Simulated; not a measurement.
**Several inputs for SeO2**

Cell: a COD entry, its atoms then relaxed with PBE in this cell.

```cif
data_SeO2
_symmetry_space_group_name_H-M 'Pmc2_1'
_symmetry_Int_Tables_number 26
_cell_length_a 5.0710
_cell_length_b 4.4832
_cell_length_c 14.9672
_cell_angle_alpha 90.000
_cell_angle_beta 90.000
_cell_angle_gamma 90.000
loop_
_atom_site_label
_atom_site_type_symbol
_atom_site_symmetry_multiplicity
_atom_site_Wyckoff_symbol
_atom_site_fract_x
_atom_site_fract_y
_atom_site_fract_z
Se1 Se 2 b 0.5000 0.0392 0.0036
Se3 Se 2 b 0.5000 0.5108 0.2516
Se5 Se 2 a 0.0000 0.0982 0.6906
Se7 Se 2 a 0.0000 0.3415 0.4387
O9 O 2 b 0.5000 0.5999 0.4853
O11 O 4 c 0.2499 0.6182 0.1705
O15 O 2 a 0.0000 0.4748 0.3362
O17 O 2 a 0.0000 0.0390 0.0886
O19 O 4 c 0.2510 0.0581 0.4202
O23 O 2 b 0.5000 0.1532 0.2275
```

One atom of each set is listed.

Reference run. Computed with an electronic-structure code: DFT, PBE, plane waves and PAW, scalar-relativistic, 420 eV cutoff, Γ-centred 5×5×2 k-points, Fermi–Dirac smearing 0.02 eV.

It gives V_zz (10²¹ V/m²) Se5 -36.8 (η 0.23), O11 14.34 (η 0.96), among others. Each of these runs changes the input as listed (caps on SCF iterations aside):

A. scf.n_extra_bands: not typed → 8; hamiltonian.xc: pbe → pbesol
B. scf.occupations: {method: fermi_dirac, width: 0.02} → {method: fixed}

Question: How does each run end, and how far do the gradients move?

Answer: 

| run | Se5 V_zz (η) | O11 V_zz (η) | largest change of a gradient tensor, all atoms | note |
| --- | --- | --- | --- | --- |
| A | -36.4 (0.23) | 14.10 (0.95) | 0.45 | converged; another functional |
| B | -36.8 (0.23) | 14.34 (0.96) | 0.00 | converged |

Run A moves them most, on Se1 (V_zz from -36.3 to -35.9); against its own size the tensor moves most on O17 among sites above 0.3 (by 0.31, V_zz from 13.59 to 13.29). Run B holds fixed occupations, which suit only a cell with a gap, which doesn't reach the result here.

Run A changes scf.n_extra_bands, hamiltonian.xc together, so the table can't tell their shares apart.

On the reference run: The database entry as given showed forces above 3 eV/Å or a pressure above 30 GPa, though relaxing it moves no atom far.

Run times: 3 timed runs behind this (inputs of 24 atoms) took 2.3 to 8.7 min of wall time each, on one thread of Arm Neoverse V2. Launch command: `dft run input.yaml --threads 1 --pin off --max-ram 3072MiB --backend cpu --events-out ev --progress --plain --runs-dir out`. The hosts were shared, and the program was a development build.
